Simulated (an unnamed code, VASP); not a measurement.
# Ga2AsP: VASP beside the unnamed code

```
Ga P As
1.0
     1.96511    1.13456    6.41726
    -1.96511    1.13456    6.41726
     0.00000   -2.26911    6.41726
Ga P As
2 1 1
Direct
  0.99756 0.99756 0.99756
  0.50249 0.50249 0.50249
  0.62502 0.62502 0.62502
  0.12493 0.12493 0.12493
```

The cell comes from a database or a generator and needn't be the stable form of this composition.

Alike in both runs: task single point; functional PBE; k mesh 6 × 6 × 6; occupations gaussian, width 0.1 eV; no spin polarisation.

```csv
,VASP,unnamed code
version,VASP 6.6.1,unnamed code
potentials or method,"VASP PAW PBE potentials, release 64 (Ga_d, P, As)","scalar-relativistic, plane waves, PAW"
plane-wave cutoff (eV),520,420
valence electrons in the cell,36,46
```

```csv
,VASP,unnamed code,unnamed code less VASP
gap on the k mesh at the Fermi level (eV),0.99,0.99,+0.004
least direct gap on the mesh (eV),0.99,0.99,+0.004
pressure (GPa),2.8,2.7,-0.10
rms of the force components (eV/Å),0.024,0.019,-0.0047
```

Atom by atom the forces differ by 0.007 eV/Å (rms over components). The two sets of potentials don't hold the same shells in valence.

A k mesh can miss the band edges.

Cost of the runs:

|  | VASP | unnamed code |
| --- | --- | --- |
| wall time | not given | 8.8 s |
| run on | 1 core | 1 thread |
| processor | AMD EPYC 7R43 (Zen 3) | Arm Neoverse V1 |
| launch command | `mpirun -np 1 vasp_std > vasp.out` | `dft run input.yaml --threads 1 --pin off --max-ram 2560MiB --backend cpu --events-out ev --progress --plain --runs-dir out` |

Each run was timed once on a shared host, so it is rough. A time includes anything else that the run computed. The unnamed code was a development build.
